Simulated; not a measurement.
Input file:

```yaml
crystal:
  lattice:
    - [2.7127915347, 1.5662309228, 2.2150616481]
    - [-2.7127915347, 1.5662309228, 2.2150616481]
    - [0.0, -3.1324618456, 2.2150616481]
  atoms:
    - { symbol: Fe, position: [0.5, 0.5, 0.5], spin: 4.39 }
    - { symbol: Bi, position: [0.0, 0.0, 0.0] }
    - { symbol: O, position: [0.0, 0.5, 0.5], spin: 0.2 }
    - { symbol: O, position: [0.5, 0.0, 0.5], spin: 0.2 }
    - { symbol: O, position: [0.5, 0.5, 0.0], spin: 0.2 }
basis:
  ecutwfc: 420
kpoints:
  mp_grid: { grid: [9, 9, 9] }
hamiltonian:
  xc: pbe
  hubbard: { sites: [{ species: Fe, l: d, u_eff: 5.3 }] }
scf:
  occupations: { method: gaussian, width: 0.1 }
output:
  forces: true
  stress: true
  eigenvalues: true
  populations: true
magnetization:
  spin_polarized: true
relax:
  adjacent_minimum: "off"
  f_tol: 0.01
  max_steps: 30
  cell: { stress_tol: 0.1, fix: [volume] }
```

Run as
```bash
dft run input.yaml --threads 1 --pin off --max-ram 2560MiB --backend cpu --events-out ev --progress --plain --runs-dir out
```

All numbers below come from an electronic-structure code, DFT PBE+U, scalar-relativistic, plane waves, PAW.

Abridged output:

```
Warning: 36 symmetry operations that the atoms keep within the bar at which the run's group was sought (crystal.symmetry.tolerance 1.0e-5, or twice it) were not taken beside the 12 unitary ones that the detection took (of a slab, those that keep its plane). ...
Warning: where an SCF of this run starts from atoms to list the orders of its open shells, Fe (site 0, from 0) starts with 4.00 μB on its 3d shell, in the place of the 4.39 μB that the deck gives it: its open shells can hold no more by Hund's first rule. To start from spheres of the given moment, type scf.initial_density.shell_occupations: []
Fe: projections on atomic orbitals take those of the free atom [Ne] 3s2 3p6 3d6 4s2, of charge +0.00 (hamiltonian.pseudopotentials.projection_atoms); the dataset's partial waves leave at most 1.1e-6 of an orbital's norm unspanned inside its sphere
Bi: projections on atomic orbitals take those of the free atom [Xe 4f14] 5d10 6s2 6p3, of charge +0.00 (hamiltonian.pseudopotentials.projection_atoms); the dataset's partial waves leave at most 4.7e-5 of an orbital's norm unspanned inside its sphere
O: projections on atomic orbitals take those of the free atom [He] 2s2 2p4, of charge +0.00 (hamiltonian.pseudopotentials.projection_atoms); the dataset's partial waves leave at most 1.9e-8 of an orbital's norm unspanned inside its sphere
Pseudopotentials: kind: paw
Pseudopotential: Fe, paw, valence charge 16, recommended cutoff 420 eV (normal)
Pseudopotential: Bi, paw, valence charge 15, recommended cutoff 420 eV (normal)
Pseudopotential: O, paw, valence charge 6, recommended cutoff 420 eV (normal)
Functional definition: PBE
Crystal: 5 atoms, lattice volume = 56.469 Å³
Basis set: ecut = 420 eV, 1141 PW (Γ), exchange–correlation on 54×54×54 points (8 copies of the dense FFT grid, shifted against one another)
Bands: 33, of which v1, the nominal top of the filled ones, is band 25 counted from 1 (24 counted from 0)
Symmetry: 12 space group operations
Space group: R-3m (ITA 166), of the structure as read, at distance tolerance 3.8e-5 Å
Magnetic group: BNS 166.97 (UNI 1327), of the structure as read, at distance tolerance 3.8e-5 Å
k-points: 85 of 729
Initial density: superposition of atomic densities (chi_scale 0.1, normalization cell, long waves kept (reshape's long-wave potential 0.01 eV rms))
Starting moments: Σ|m| = 4.99 μB on 4 of 5 sites
Initial wavefunctions: pseudopotential atomic-orbital guess
Functional: x = pbe(κ = 0.804, μ = 0.21951497), c = pbe(β = 0.06672455)
SCF iter   1: F=—  HF=-18574.967373 eV  |F-HF|=—  |Δ(HF+E_count)|=         —  Δρ=5.98e-2 (↑5.98e-2 ↓3.18e-2) dr2=4.91e0  dr2_m=2.54e-1  M=4.440 μB ∫|m|=4.440 μB  β_m=1.00  ethr=3.10e-3  ⟨swp⟩=5.6  Hψ=20861  notcnv=0
spin=Collinear: Kerker preconditioning applied to the charge; magnetization (m = ρ↑ − ρ↓) channel mixes plain (no charge-response kernel on spin).
SCF iter   2: F=—  HF=-18574.334093 eV  |F-HF|=—  |Δ(HF+E_count)|=   6.33e-1  Δρ=3.75e-2 (↑3.75e-2 ↓2.84e-2) dr2=1.70e0  dr2_m=3.02e-1  M=4.711 μB ∫|m|=4.712 μB  β_m=1.00  ethr=3.10e-3  ⟨swp⟩=2.5  Hψ=11346  notcnv=0  defer=356
SCF iter   3: F=—  HF=-18574.093565 eV  |F-HF|=—  |Δ(HF+E_count)|=   2.41e-1  Δρ=1.57e-2 (↑1.52e-2 ↓1.57e-2) dr2=5.14e-1  dr2_m=1.86e-2  M=4.769 μB ∫|m|=4.770 μB  β_m=0.30  ethr=3.10e-3  ⟨swp⟩=2.2  Hψ=7868  notcnv=0  defer=361
SCF iter   4: F=—  HF=-18574.111087 eV  |F-HF|=—  |Δ(HF+E_count)|=   1.75e-2  Δρ=1.53e-2 (↑9.56e-3 ↓1.53e-2) dr2=8.98e-2  dr2_m=4.00e-2  M=4.814 μB ∫|m|=4.817 μB  β_m=0.30  ethr=1.05e-3  ⟨swp⟩=2.7  Hψ=8796  notcnv=0  defer=364
SCF iter   5: F=—  HF=-18574.164785 eV  |F-HF|=—  |Δ(HF+E_count)|=   5.37e-2  Δρ=1.17e-2 (↑1.17e-2 ↓8.27e-3) dr2=4.31e-2  dr2_m=4.53e-2  M=4.886 μB ∫|m|=4.887 μB  β_m=1.00  ethr=1.83e-4  ⟨swp⟩=2.0  Hψ=11076  notcnv=0  defer=364
SCF iter   6: F=—  HF=-18574.173782 eV  |F-HF|=—  |Δ(HF+E_count)|=   9.00e-3  Δρ=4.09e-3 (↑2.53e-3 ↓4.09e-3) dr2=9.77e-3  dr2_m=3.42e-3  M=4.901 μB ∫|m|=4.902 μB  β_m=0.30  ethr=8.80e-5  ⟨swp⟩=1.9  Hψ=7871  notcnv=0  defer=361
SCF iter   7: F=—  HF=-18574.199040 eV  |F-HF|=—  |Δ(HF+E_count)|=   2.53e-2  Δρ=3.51e-3 (↑3.51e-3 ↓2.10e-3) dr2=5.71e-3  dr2_m=2.85e-3  M=4.930 μB ∫|m|=4.931 μB  β_m=1.00  ethr=1.99e-5  ⟨swp⟩=2.0  Hψ=9018  notcnv=0  defer=361
SCF iter   8: F=—  HF=-18574.211980 eV  |F-HF|=—  |Δ(HF+E_count)|=   1.29e-2  Δρ=2.24e-3 (↑2.24e-3 ↓1.89e-3) dr2=8.23e-3  dr2_m=6.73e-5  M=4.917 μB ∫|m|=4.918 μB  β_m=0.30  ethr=1.17e-5  ⟨swp⟩=2.0  Hψ=9277  notcnv=0  defer=361
SCF iter   9: F=—  HF=-18574.219282 eV  |F-HF|=—  |Δ(HF+E_count)|=   7.30e-3  Δρ=1.07e-3 (↑1.07e-3 ↓7.99e-4) dr2=1.33e-4  dr2_m=3.96e-4  M=4.931 μB ∫|m|=4.932 μB  β_m=0.30  ethr=1.17e-5  ⟨swp⟩=2.1  Hψ=7395  notcnv=0  defer=359
SCF iter  10: F=—  HF=-18574.224394 eV  |F-HF|=—  |Δ(HF+E_count)|=   5.11e-3  Δρ=1.03e-3 (↑7.74e-4 ↓1.03e-3) dr2=9.57e-5  dr2_m=4.06e-4  M=4.934 μB ∫|m|=4.935 μB  β_m=0.30  ethr=2.72e-7  ⟨swp⟩=2.0  Hψ=9163  notcnv=0  defer=358
SCF iter  11: F=—  HF=-18574.227083 eV  |F-HF|=—  |Δ(HF+E_count)|=   2.69e-3  Δρ=9.94e-4 (↑6.76e-4 ↓9.94e-4) dr2=7.20e-5  dr2_m=3.52e-4  M=4.938 μB ∫|m|=4.938 μB  β_m=0.30  ethr=1.95e-7  ⟨swp⟩=2.0  Hψ=9232  notcnv=0  defer=358
SCF iter  12: F=—  HF=-18574.228678 eV  |F-HF|=—  |Δ(HF+E_count)|=   1.60e-3  Δρ=9.25e-4 (↑5.78e-4 ↓9.25e-4) dr2=1.16e-4  dr2_m=2.82e-4  M=4.940 μB ∫|m|=4.940 μB  β_m=0.30  ethr=1.47e-7  ⟨swp⟩=2.0  Hψ=8001  notcnv=0  defer=358
Mixer restart at iter 12: flushing history
spin-set hold released at iteration 12 (site moments contracting): the magnetisation degrees of freedom join the quasi-Newton model from the next iteration; the mixer history was flushed
SCF iter  13: F=—  HF=-18574.229532 eV  |F-HF|=—  |Δ(HF+E_count)|=   8.54e-4  Δρ=7.57e-4 (↑4.94e-4 ↓7.57e-4) dr2=8.16e-5  dr2_m=1.96e-4  M=4.941 μB ∫|m|=4.942 μB  β_m=0.65  ethr=1.47e-7  ⟨swp⟩=2.1  Hψ=8763  notcnv=0  defer=358
SCF iter  14: F=—  HF=-18574.230561 eV  |F-HF|=—  |Δ(HF+E_count)|=   1.03e-3  Δρ=1.30e-4 (↑1.00e-4 ↓1.30e-4) dr2=1.59e-5  dr2_m=4.08e-6  M=4.946 μB ∫|m|=4.946 μB  β_m=0.81  ethr=1.47e-7  ⟨swp⟩=2.0  Hψ=9340  notcnv=0  defer=358
SCF iter  15: F=—  HF=-18574.230566 eV  |F-HF|=—  |Δ(HF+E_count)|=   4.88e-6  Δρ=9.49e-5 (↑6.73e-5 ↓9.49e-5) dr2=6.17e-6  dr2_m=7.33e-7  M=4.947 μB ∫|m|=4.947 μB  β_m=0.82  ethr=3.24e-8  ⟨swp⟩=2.1  Hψ=8283  notcnv=0  defer=358
SCF iter  16: F=—  HF=-18574.230566 eV  |F-HF|=—  |Δ(HF+E_count)|=   1.24e-8  Δρ=2.05e-5 (↑2.05e-5 ↓2.04e-5) dr2=5.85e-7  dr2_m=8.09e-8  M=4.947 μB ∫|m|=4.947 μB  β_m=0.86  ethr=1.26e-8  ⟨swp⟩=2.0  Hψ=9222  notcnv=0  defer=358
SCF iter  17: F=-18574.230566 eV  HF=-18574.230566 eV  |F-HF|=2.78e-8  |Δ(HF+E_count)|=   4.90e-8  Δρ=1.03e-5 (↑9.54e-6 ↓1.03e-5) dr2=8.35e-8  dr2_m=1.65e-8  M=4.947 μB ∫|m|=4.947 μB  ethr=2.04e-10  ⟨swp⟩=9.2  Hψ=26170  notcnv=0
SCF 1 converged in 17 iterations: F = -18574.230566 eV  dr2 = 8.35e-8
relax step   1: F+E_penalty+E_count = -18574.23056595 eV  Δ(F+E_penalty+E_count) = +0.000e0 eV  max|allowed force component| = 1.111e-28 eV/Å  Δτ_max = 0.0000 Å  P = +18.618 GPa  Ω = 56.469 Å³  fix = [volume]  reactions: volume +18.618 GPa (17 SCF iters, dr2 threshold 1.00e-7 eV, accepted)
Initial density: handed on by an earlier stage of this run
Starting moments: Σ|m| = 4.99 μB on 4 of 5 sites; this step starts from the density that it was given
Initial wavefunctions: pseudopotential atomic-orbital guess (no wavefunctions were taken with the density)
SCF iter   1: F=—  HF=-18574.230561 eV  |F-HF|=—  |Δ(HF+E_count)|=         —  Δρ=1.05e-5 (↑9.50e-6 ↓1.05e-5) dr2=8.63e-8  dr2_m=1.68e-8  M=4.947 μB ∫|m|=4.947 μB  β_m=0.30  ethr=5.37e-8  ⟨swp⟩=4.0  Hψ=38771  notcnv=0
spin=Collinear: Kerker preconditioning applied to the charge; magnetization (m = ρ↑ − ρ↓) channel mixes plain (no charge-response kernel on spin).
SCF iter   2: F=—  HF=-18574.230566 eV  |F-HF|=—  |Δ(HF+E_count)|=   5.10e-6  Δρ=6.30e-6 (↑5.43e-6 ↓6.30e-6) dr2=2.89e-8  dr2_m=7.43e-9  M=4.947 μB ∫|m|=4.947 μB  β_m=0.44  ethr=1.76e-10  ⟨swp⟩=2.7  Hψ=9981  notcnv=0
SCF iter   3: F=—  HF=-18574.230566 eV  |F-HF|=—  |Δ(HF+E_count)|=   1.06e-8  Δρ=3.47e-6 (↑2.70e-6 ↓3.47e-6) dr2=1.07e-8  dr2_m=1.97e-9  M=4.947 μB ∫|m|=4.947 μB  β_m=0.66  ethr=5.90e-11  ⟨swp⟩=2.4  Hψ=9501  notcnv=0
SCF iter   4: F=—  HF=-18574.230566 eV  |F-HF|=—  |Δ(HF+E_count)|=   5.77e-9  Δρ=9.28e-7 (↑9.28e-7 ↓8.05e-7) dr2=1.41e-9  dr2_m=5.50e-11  M=4.947 μB ∫|m|=4.947 μB  β_m=0.63  ethr=2.19e-11  ⟨swp⟩=2.2  Hψ=8806  notcnv=0
SCF iter   5: F=-18574.230566 eV  HF=-18574.230566 eV  |F-HF|=1.46e-11  |Δ(HF+E_count)|=  5.46e-11  Δρ=2.36e-7 (↑2.36e-7 ↓2.31e-7) dr2=1.51e-10  dr2_m=6.26e-12  M=4.947 μB ∫|m|=4.947 μB  ethr=1.00e-12  ⟨swp⟩=3.4  Hψ=20376  notcnv=0
SCF 2 converged in 5 iterations: F = -18574.230566 eV  dr2 = 1.51e-10
SCF converged after 5 iterations
Magnetization: 4.9468 μB (26.9734 up, 22.0266 down)
Absolute magnetization: 4.9470 μB (∫|ρ↑−ρ↓|, with the PAW one-centre terms)
Spin contamination: 0.0168 ħ² per cell (⟨S²⟩ above its minimum at these occupations)
Per-site moments (μB) at R_I (Å): [(3.91655773, 0.79128035), (0.01492635, 1.11902650), (0.17550823, 0.79128035), (0.17550823, 0.79128035), (0.17550823, 0.79128035)]
Free energy (F): -18574.230566 eV
Harris-Foulkes:  -18574.230566 eV  (|F-HF|=1.46e-11)
Internal energy: -18574.225089 eV  (E = F + TS)
E sigma→0 (E₀):  -18574.227827 eV
Entropy (-TS):   -0.005477 eV (-1.095 meV/atom)
Fermi energy:    14.655884 eV
--- Per-component energies (eV) ---
  E_band       = -304.557552
  E_kinetic    = 1165.529237
  E_local      = -4661.533735  (includes V_loc(G=0)·N_el)
  E_nonlocal   = 933.872780
  E_hartree    = 1767.570782
  E_xc         = -490.782081
  E_vxc        = -578.611341  (∫ρ·V_xc dr)
  E_hubbard    = 1.794579  (on-site DFT+U / exact-exchange correction)
  E_vhub       = -11.679948  (the Hubbard potential's part of the band-sum identity)
  E_paw        = -12501.937647  (= ΣΔE_a)
  E_vpaw       = -687.285006  (= ΣTr[D̂ρ^β])
  E_aug_tail   = 0.008385  (compensation charges beyond the density's cutoff)
  E_ewald      = -4788.747388
  E_smearing   = -0.005477  (= −TS)
--- Forces (eV/Å), atoms counted from 1 ---
  atom   1  Fe     0.00000000     0.00000000     0.00000000
  atom   2  Bi     0.00000000     0.00000000     0.00000000
  atom   3  O      0.00000000     0.00000000     0.00000000
  atom   4  O      0.00000000     0.00000000     0.00000000
  atom   5  O      0.00000000     0.00000000     0.00000000
--- Stress (GPa, compression-positive) ---
       18.620888       0.000000       0.000000
        0.000000      18.620888       0.000000
        0.000000       0.000000      18.615226
  P = ⅓ Tr σ = 18.6190 GPa (186.190 kbar)
--- Band table (eV; the first three rows and the last of 170) ---
  k-point 0 ↑: bands = ["-77.9692", "-43.9421", "-43.9421", "-43.9421", "-10.0003", "-10.0003", "-9.9123", "-9.9123", "-9.9123", "-6.2202", "-4.3396", "-4.3396", "3.9007", "6.0524", "6.0524", "6.0524", "7.5270", "7.5270", "7.5271", "7.8629", "7.8629", "11.1121", "11.1121", "11.1123", "11.4020", "11.4022", "11.4022", "18.7560", "18.7564", "18.7564", "21.7511", "21.7511", "22.0857"]
  k-point 1 ↑: bands = ["-77.9692", "-43.9423", "-43.9421", "-43.9421", "-9.9977", "-9.9931", "-9.9148", "-9.9148", "-9.9120", "-6.1502", "-4.3428", "-4.3418", "3.7204", "5.9597", "5.9597", "6.0526", "6.8358", "7.6764", "7.6765", "7.8619", "8.5750", "11.0625", "11.1295", "11.1296", "11.3913", "11.3915", "11.5879", "18.0037", "18.5731", "18.5734", "21.9668", "22.2074", "22.5736"]
  k-point 2 ↑: bands = ["-77.9692", "-43.9428", "-43.9421", "-43.9420", "-9.9912", "-9.9750", "-9.9211", "-9.9211", "-9.9113", "-5.9552", "-4.3672", "-4.3473", "3.3422", "5.7706", "5.7706", "5.9621", "6.0531", "7.8595", "8.0263", "8.0263", "9.5553", "10.9403", "11.0988", "11.0989", "11.4187", "11.4189", "11.9709", "16.6256", "18.1410", "18.1413", "22.5509", "22.8701", "23.8840"]
  k-point 84 ↓: bands = ["-72.8779", "-38.9814", "-38.9814", "-38.9814", "-9.9788", "-9.9782", "-9.9782", "-9.8880", "-9.8880", "-3.8534", "-3.7802", "-3.7801", "3.5092", "6.6671", "6.9098", "6.9098", "7.2206", "8.9704", "8.9704", "12.5861", "12.5862", "12.6139", "16.1163", "16.1964", "16.1964", "18.4850", "18.6782", "18.6784", "18.9677", "18.9677", "23.7396", "23.7400", "23.7648"]
Occupation matrices written to <dir>
--- Relaxed structure (1 steps of the walk, 1 accepted, 1 SCFs on fresh bases) ---
  F+E_penalty+E_count = -18574.23056599 eV   max|allowed force component| = 1.094e-28 eV/Å   (the final SCF, on the basis selected at the relaxed cell)
  cell:  # Å, volume = 56.4689 Å³
    - [2.71279153, 1.56623092, 2.2150616481]
    - [-2.71279153, 1.56623092, 2.2150616481]
    - [0.0, -3.13246184, 2.2150616481]
  atoms:
    - { symbol: Fe, position: [0.49999999, 0.49999999, 0.5] }
    - { symbol: Bi, position: [0.0, 0.0, 0.0] }
    - { symbol: O, position: [0.0, 0.5, 0.5] }
    - { symbol: O, position: [0.5, 0.0, 0.5] }
    - { symbol: O, position: [0.49999999, 0.49999999, 0.0] }
--- Löwdin populations: 5 sites ---
  site symbol q [e]    m [muB]
     0     Fe     14.3410     4.0877
     1     Bi     13.6497     0.0454
     2      O      6.9200     0.2614
     3      O      6.9200     0.2614
     4      O      6.9200     0.2614
  spilling = 0.005088 (of n_electrons = 49.000000)
```

The relaxation met its thresholds.

It took 82 s on 1 thread of Intel(R) Xeon(R) Platinum 8259CL CPU @ 2.50GHz (Skylake/Cascade Lake) (shared host), peak memory 0.74 GiB.

The state reached may not be the lowest one. Spin-orbit coupling is left out, which matters for the bands of heavy elements. The cell holds one magnetic atom, so it can only be ferromagnetic; an antiferromagnetic order may lie lower.